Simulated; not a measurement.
## Lattice vibrations of SnS at Γ at 8 GPa

Computed with DFT PBE+D3(BJ), scalar-relativistic, plane waves, PAW. Settings: 420 eV plane-wave cutoff, Γ-centred 12×12×12 mesh, Gaussian smearing of 0.02 eV. No spin polarisation. Phonons by linear response, acoustic sum rule imposed.

The cell, relaxed at 8 GPa:
```xyz
4
Lattice="1.9593 -5.3544 0.0000 1.9593 5.3544 0.0000 0.0000 0.0000 3.9132" Properties=species:S:1:pos:R:3 pbc="T T T"
Sn    1.9593   -4.0962    0.9783
Sn    1.9593    4.0962    2.9349
S     1.9593   -1.5270    0.9783
S     1.9593    1.5270    2.9349
```

In a metal, frequencies and elastic constants depend on the k mesh and the smearing, soft modes and shear constants most. Spin–orbit coupling is left out, which matters for heavy elements. Other phases may be more stable at this pressure. A semilocal functional can close a gap that the real compound has.

(1) Is this structure stable against zone-centre distortions?

(2) List the optical modes at Γ (i marks imaginary ones).

Answers

(1) Yes, at Γ: no optical mode is imaginary. Strains and other wave vectors aren't tested by this run.

(2)
```tsv
frequency (meV)	degeneracy
4.0	1
8.1	1
9.7	1
15.0	1
15.2	1
25.1	1
26.8	1
26.8	1
33.9	1
```

This form isn't the usual stable structure of the compound at low pressure, though it has been observed.

Cost: 1 run of about 2.6 core-minutes, on AMD EPYC 9R45 (Zen 5) (shared hosts).